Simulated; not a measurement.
# Zr3Si2: a prediction, then the measurements

All numbers below come from DFT PBE, scalar-relativistic, plane waves, PAW.

Settings: cutoff 420 eV, Γ-centred mesh 6×6×10 on the computed 10-atom cell, Gaussian smearing of 0.10 eV; no spin polarisation.

Relaxed structure:

```cif
data_structure
_symmetry_space_group_name_H-M 'P4/mbm'
_symmetry_Int_Tables_number 127
_cell_length_a 7.1215
_cell_length_b 7.1215
_cell_length_c 3.6949
_cell_angle_alpha 90.000
_cell_angle_beta 90.000
_cell_angle_gamma 90.000
_cell_volume 187.39
loop_
_atom_site_label
_atom_site_type_symbol
_atom_site_symmetry_multiplicity
_atom_site_Wyckoff_symbol
_atom_site_fract_x
_atom_site_fract_y
_atom_site_fract_z
_atom_site_occupancy
Zr1 Zr 4 h 0.67413 0.17413 0.50000 1
Zr2 Zr 2 a 0.50000 0.50000 0.00000 1
Si1 Si 4 g 0.12241 0.62241 0.00000 1
```

```json
{
  "Space group": "P4/mbm (No. 127)",
  "Volume per atom": "18.74 Å³",
  "Formation energy from the elements' standard states (uncorrected)": "-0.897 eV/atom",
  "Kohn–Sham band gap": "none (metal)",
  "Density of states at the Fermi level": "8.5 states/eV per cell",
  "Orbital (Löwdin) character within 0.5 eV of the Fermi level": "Zr 4d 82 %, Si 3p 8 %, unprojected 5 %",
  "Bader charge by site (e)": "Zr (4 in the cell) 1.09, Zr (2 in the cell) 0.82, Si (4 in the cell) -1.50"
}
```

**Against measurements.**

Measured lattice constant a of Zr3Si2: 7.081 Å (a printed reference work (data compilation, original work of 1955)). This calculation gives 7.121 Å (+0.6 %). Against the measured lattice constant c of Zr3Si2, 3.701 Å (a printed reference work (data compilation, original work of 1955)), the calculated 3.695 Å is off by -0.2 %. The calculation is for 0 K without zero-point motion.

It was relaxed from a Materials Project cell. Löwdin shares on free-atom orbitals overweight diffuse shells.

Wall-clock times with 10 atoms in the input, where recorded: PBE cell relaxation, 3.3 min; PBE single point, 3.9 min. They ran on one thread of AMD EPYC 7R43 (Zen 3). Launch command: `dft run input.yaml --threads 1 --pin off --max-ram 2560MiB --backend cpu --events-out ev --progress --plain --runs-dir out`. Each time covers all that its run computed. The hosts were shared, and the program was a development build.
